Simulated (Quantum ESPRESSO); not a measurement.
ScF3: phonons with PBE

ScF3:

```xyz
4
Lattice="4.0125 0.0000 0.0000 0.0000 4.0125 0.0000 0.0000 0.0000 4.0125" Properties=species:S:1:pos:R:3 pbc="T T T"
Sc    0.0000    0.0000    0.0000
F     0.0000    0.0000    2.0062
F     0.0000    2.0062    0.0000
F     2.0062    0.0000    0.0000
```

```
Program             : Quantum ESPRESSO 7.5
Task                : phonons
Functional          : PBE
Potentials or basis : SG15 PBE 1.2
Cutoff              : 952 eV
Density cutoff      : 3810 eV
k mesh              : 4 × 4 × 4, shifted
Occupations         : fermi-dirac, width 0.05 eV
Spin                : no spin polarisation
Mixing beta         : 0.5
Most SCF iterations : 120
SCF threshold       : 8e-10 Ry
```

The electronic dielectric tensor (diagonal) is 2.22. The born charges (mean of the diagonal) is Sc +3.98; F -1.32 e. The highest phonon frequency at Γ, LO-TO splitting left out is 438 cm⁻¹ and the most unstable mode is 51i cm⁻¹. The static dielectric tensor (diagonal) is 8.38.

Levels at points of the mesh, in eV from the valence-band top:
```
           k point  band 14  band 15  band 16  band 17  band 18  band 19
(0.12, 0.12, 0.12)    -0.46    -0.46    -0.39     6.56     6.58     6.58
```

Phonon frequencies in cm⁻¹ (negative: imaginary):
```csv
q point,frequencies
"(0.000, 0.000, 0.000)",-51 -51 -51 117 117 117 188 188 188 438 438 438
```

Electronic dielectric tensor:
```
2.22 0.00 0.00
0.00 2.22 0.00
0.00 0.00 2.22
```

Born effective charge tensors (e):
atom 1, Sc
```
3.98 0.00 0.00
0.00 3.98 0.00
0.00 0.00 3.98
```
atom 2, F
```
-0.65  0.00  0.00
 0.00 -0.65  0.00
 0.00  0.00 -2.67
```
atom 3, F
```
-0.65  0.00  0.00
 0.00 -2.67  0.00
 0.00  0.00 -0.65
```
atom 4, F
```
-2.67  0.00  0.00
 0.00 -0.65  0.00
 0.00  0.00 -0.65
```

Optical modes at Γ, degenerate ones joined, polar ones without the macroscopic field:
| cm⁻¹ | components | symmetry | active in | IR intensity, summed ((D/Å)²/amu) |
| --- | --- | --- | --- | --- |
| 117 | 3 | T2u | silent | 0.00 |
| 189 | 3 | T1u | IR | 13.10 |
| 438 | 3 | T1u | IR | 40.35 |

Zone-centre frequencies without and with the macroscopic field along z (cm⁻¹):
```tsv
	optical modes in rising order
without	117 117 117 189 189 189 438 438 438
with the field	117 117 117 189 189 247 438 438 652
```

Static dielectric tensor, electrons and zone-centre modes:
```
8.38 0.00 0.00
0.00 8.38 0.00
0.00 0.00 8.38
```

Run time: 2.8 min on 1 thread of Intel(R) Xeon(R) Platinum 8488C (Sapphire Rapids), with other jobs on the host, peak memory 0.1 GiB.

Caveat: before the sum rule the acoustic modes lie tens of cm⁻¹ from zero, a sign that the density grid also shifts the optical modes.
